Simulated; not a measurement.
Crystal: BaBrF.

```
CELL_PARAMETERS angstrom
4.50800 0.00000 0.00000
0.00000 4.50800 0.00000
0.00000 0.00000 7.44100
ATOMIC_POSITIONS crystal
Ba 0.00000 0.50000 0.80890
Ba 0.50000 0.00000 0.19110
Br 0.00000 0.50000 0.35030
Br 0.50000 0.00000 0.64970
F 0.50000 0.50000 0.00000
F 0.00000 0.00000 0.00000
```

Base run:

| Item | Value |
| --- | --- |
| Program | unnamed code |
| Functional | PBEsol |
| Potentials or basis | built-in PAW |
| Cutoff | 420 eV (not typed: the program's choice for these potentials) |
| k mesh | 6 × 6 × 4 |
| Occupations | fermi-dirac, width 0.05 eV |
| Spin | no spin polarisation |

Its results: band gap on the k mesh 4.72 eV, direct; pressure -1.3 GPa; largest force 0.065 eV/Å.

Problem. The run is repeated on the same cell with these changes: functional from PBEsol to r2SCAN; cutoff from 420 eV (not typed: the program's choice for these potentials) to 500 eV (not typed: the program's choice for these potentials). What comes out?

Solution. Band gap on the k mesh 5.38 eV, direct; pressure 0.5 GPa; largest force 0.019 eV/Å.

r2SCAN gives the wider gap, since meta-GGAs in the generalised Kohn-Sham scheme recover part of the derivative discontinuity.

Caveats: spin-orbit coupling is left out, which moves the levels of the heavy elements; the PAW data sets come from PBE, with cores solved anew for the run's functional, which leaves a small shift of forces and pressure.

Wall-clock times with 6 atoms in the input: PBEsol band structure, 15 s; r2SCAN band structure, 26 s. They ran on 2 threads of Arm Neoverse V2. Launch command: `dft run input.yaml --threads 2 --pin off --max-ram 5632MiB --backend cpu --events-out ev --progress --plain --runs-dir out`. This isn't a like-for-like benchmark. The hosts were shared, and the program was a development build.
